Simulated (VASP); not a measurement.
Wanted: the native input for a VASP 6.6.1 run.

```
Task                   : band structure
Functional             : PW91
Potentials or basis    : VASP PAW PBE potentials, release 64 (Se, Ge_d)
Cutoff                 : 520 eV
k mesh                 : 3 × 7 × 6
Occupations            : fermi-dirac, width 0.05 eV
Spin                   : no spin polarisation
Further INCAR settings : ALGO = Fast; EDIFF = 1e-06; NBANDS = 50
```

The structure of GeSe lies in POSCAR:

```
GeSe
1.0
   10.7900000000      0.0000000000      0.0000000000
    0.0000000000      3.8200000000      0.0000000000
    0.0000000000      0.0000000000      4.3800000000
Se Ge
4 4
Direct
    0.1480000000      0.2500000000      0.5030000000
    0.6480000000      0.2500000000      0.9970000000
    0.3520000000      0.7500000000      0.0030000000
    0.8520000000      0.7500000000      0.4970000000
    0.8790000000      0.2500000000      0.1060000000
    0.3790000000      0.2500000000      0.3940000000
    0.6210000000      0.7500000000      0.6060000000
    0.1210000000      0.7500000000      0.8940000000
```

The input as run:

INCAR

```
  PREC = Accurate
  ENCUT = 520
  EDIFF = 1E-6
  ISMEAR = -1
  SIGMA = 0.05
  LREAL = F
  LASPH = T
  NELM = 60
  ALGO = Fast
  ISIF = 2
  LWAVE = F
  LCHARG = F
  GGA = 91
  NBANDS = 50
```

KPOINTS

```
regular mesh
0
Gamma
  3 7 6
```

KPOINTS_OPT

```
path GXSYGZURTZ,YT,UX,SR
10
line-mode
reciprocal
 0.0000000000  0.0000000000  0.0000000000  G
 0.0000000000  0.5000000000  0.0000000000  X

 0.0000000000  0.5000000000  0.0000000000  X
 0.0000000000  0.5000000000  0.5000000000  S

 0.0000000000  0.5000000000  0.5000000000  S
 0.0000000000  0.0000000000  0.5000000000  Y

 0.0000000000  0.0000000000  0.5000000000  Y
 0.0000000000  0.0000000000  0.0000000000  G

 0.0000000000  0.0000000000  0.0000000000  G
 0.5000000000  0.0000000000  0.0000000000  Z

 0.5000000000  0.0000000000  0.0000000000  Z
 0.5000000000  0.5000000000  0.0000000000  U

 0.5000000000  0.5000000000  0.0000000000  U
 0.5000000000  0.5000000000  0.5000000000  R

 0.5000000000  0.5000000000  0.5000000000  R
 0.5000000000  0.0000000000  0.5000000000  T

 0.5000000000  0.0000000000  0.5000000000  T
 0.5000000000  0.0000000000  0.0000000000  Z

 0.0000000000  0.0000000000  0.5000000000  Y
 0.5000000000  0.0000000000  0.5000000000  T

 0.5000000000  0.5000000000  0.0000000000  U
 0.0000000000  0.5000000000  0.0000000000  X

 0.0000000000  0.5000000000  0.5000000000  S
 0.5000000000  0.5000000000  0.5000000000  R
```

Potentials or basis: VASP PAW PBE potentials, release 64 (Se, Ge_d).

Command:

```sh
$ cat potpaw_PBE.64/Se/POTCAR potpaw_PBE.64/Ge_d/POTCAR > POTCAR
$ mpirun -np 1 vasp_std > vasp.out
```

It gave:

```yaml
Pressure: 3.4 GPa
Largest_force: 0.273 eV/Å
Band_gap_on_the_k_mesh: 0.63 eV, indirect (least direct gap 0.73 eV)
Band_gap_along_the_path: 0.63 eV, indirect (least direct gap 0.73 eV)
```

Caveat: the PAW data sets were made with another functional, which shifts forces and pressure a little.

Run time: 7 min on 1 thread of Intel(R) Xeon(R) 6975P-C (Granite Rapids) (shared host), peak memory 0.51 GiB.
